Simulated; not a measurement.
Crystal: TiRh.

```
CELL_PARAMETERS angstrom
3.11520 0.00000 0.00000
0.00000 3.11520 0.00000
0.00000 0.00000 3.11520
ATOMIC_POSITIONS crystal
Rh 0.00000 0.00000 0.00000
Ti 0.50000 0.50000 0.50000
```

The cell comes from a database or a generator and needn't be the stable form of this composition.

- Program: an electronic-structure code
- Task: relaxation of cell and atoms
- Functional: PBEsol
- Dispersion: D3(BJ)-ATM
- Potentials or basis: built-in PAW
- Cutoff: 420 eV (not typed: the program's choice for these potentials)
- k mesh: 9 × 9 × 9
- Occupations: fermi-dirac, width 0.05 eV
- Spin: no spin polarisation

At the start: volume 15.12 Å³/atom.

**Question.** Where does the relaxation end?

**Answer.** It ends after 5 steps and the volume is 14.13 Å³/atom (-6.5 %); space group Pm-3m (No. 221, to 0.05 Å).

The path:
```tsv
step	energy change (eV)	largest force (eV/Å)	volume (Å³)
1	0.0000	0.0000	30.23
2	-0.0833	0.0000	28.47
3	-0.0844	0.0000	28.24
4	-0.0844	0.0000	28.27
5	-0.0837	0.0000	28.27
```

Final structure:
```xyz
2
Lattice="3.0462 0.0000 0.0000 0.0000 3.0462 0.0000 0.0000 0.0000 3.0462" Properties=species:S:1:pos:R:3 pbc="T T T"
Rh    0.0000    0.0000    0.0000
Ti    1.5231    1.5231    1.5231
```

Caveat: the plane-wave basis is chosen anew once the cell has moved, so the energies of steps on either side of that aren't comparable; pairwise dispersion overbinds metals, which lowers pressure and volume; the PAW data sets come from PBE, with cores solved anew for the run's functional, which leaves a small shift of forces and pressure.

Run time: the run behind this (2 atoms in its input) needed 6.5 s of wall time on 2 threads of Arm Neoverse V1, with a peak memory of 0.32 GiB. Launch command: `dft run input.yaml --threads 2 --pin off --max-ram 5632MiB --backend cpu --events-out ev --progress --plain --runs-dir out`. The host was shared, and the program was a development build.
